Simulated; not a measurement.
Runs of the program on Al2O3. It takes space group R3m (No. 160, trigonal). The conventional cell has a = 3.002 Å, b = 3.002 Å, c = 17.300 Å, α = 90.00°, β = 90.00°, γ = 120.00°. Around Al (site symmetry 3m) lie 5 O at 1.73 to 1.96 Å. Around Al (site symmetry 3m) lie 6 O at 1.96 to 1.98 Å. Around O (site symmetry 3m) lie 4 Al at 1.96 Å. O (site symmetry 3m) is surrounded by 4 Al at 1.92 to 1.98 Å. O (site symmetry 3m) has 3 Al at 1.73 Å as nearest neighbours. Measurements of this composition are mostly on another form, of space group No. 167.

```tsv
task	level	cell	k mesh	cutoff (eV)	smearing	level	run kind	N empty bands	ecut chi	band energy target	gap on the mesh (eV)	pressure (GPa)	relaxed volume (Å³/atom)	largest force (eV/Å)
band structure	HSE06	as given	8 × 8 × 8	420	fixed	hse06	scf	-	-	-	6.06	-	-	0.03
band structure	LDA	as given	10 × 10 × 10	420	fixed	lda	scf	-	-	-	(d)	(c)	-	0.02
band structure	PBE0	as given	8 × 8 × 8	420	fixed	pbe0	scf	-	-	-	(a)	-	-	0.03
band structure	r2SCAN	as given	10 × 10 × 10	500	fixed	r2scan	scf	-	-	-	5.09	0.7	-	0.02
relaxation of cell and atoms	LDA	relaxed	10 × 10 × 10	420	fermi-dirac 0.05 eV	-	-	-	-	-	4.36	0.0	(b)	-
relaxation of cell and atoms	PBEsol	relaxed	10 × 10 × 10	420	fermi-dirac 0.05 eV	-	-	-	-	-	4.07	0.0	9.10	-
relaxation of cell and atoms	r2SCAN	relaxed	10 × 10 × 10	500	fermi-dirac 0.05 eV	-	-	-	-	-	5.06	0.0	9.03	0.01
```

Alike in all rows: potentials or basis built-in PAW; no spin polarisation.

Problem. Fill in the values left out.

Solution. (a) 6.80; (b) 8.84; (c) -3.9; (d) 4.22.

Caveats: the PAW data sets come from PBE, with cores solved anew for the run's functional, which leaves a small shift of forces and pressure; the plane-wave basis is chosen anew once the cell has moved, so the energies of steps on either side of that aren't comparable (some runs).

A k mesh can miss the band edges.

Not every run made on this cell is shown here.

Wall time of the runs with 5 atoms in the input: LDA band structure, 4.3 s on 2 threads; r2SCAN band structure, 7.4 s on 2 threads; LDA cell relaxation, 35 s on 2 threads; PBEsol cell relaxation, 35 s on 2 threads; r2SCAN cell relaxation, 52 s on 2 threads; PBE0 band structure, 67 s on one NVIDIA H100 GPU, with 2 threads; HSE06 band structure, 70 s on one NVIDIA H100 GPU, with 2 threads. They ran on 2 threads of AMD EPYC 7R13 (Zen 3) or Arm Neoverse V1, plus one NVIDIA H100 GPU for 2 of the runs. This isn't a like-for-like benchmark. The hosts were shared, and the program was a development build.
